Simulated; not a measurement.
Level of theory: DFT PBE, scalar-relativistic, plane waves, PAW.

Settings: cutoff 420 eV, Γ-centred mesh 8×8×8 on the computed 7-atom cell, Gaussian smearing of 0.02 eV; no spin polarisation.

Structure with the computed forces (eV/Å) in the last three columns:

```xyz
7
Lattice="-2.1796 2.0916 6.3965 2.1796 -2.0916 6.3965 2.1948 2.1067 -6.3965" Properties=species:S:1:pos:R:3:forces:R:3 pbc="T T T" pressure_GPa=2.37
Ba    0.0000    0.0000    8.1366    0.0000    0.0000   -0.1430
Ba    0.0000    0.0000    4.6027    0.0000    0.0000    0.5470
Sc    0.0000    0.0000   12.6500    0.0000    0.0000    0.8670
O     2.1872    0.0076    0.0386    0.0000    0.0000    0.0540
O     0.0076    2.0992    0.1184    0.0000    0.0000   -0.0860
O     0.0000    0.0000   10.7534    0.0000    0.0000   -1.6340
F     0.0000    0.0000    2.0794    0.0000    0.0000    0.3940
```

Stress tensor (GPa, compression positive):

```
-3.12 -0.42  0.00
-0.42  0.28  0.00
 0.00  0.00  9.95
```

Cost: 1 run of about 1.4 core-minutes, on Arm Neoverse V1 (shared hosts).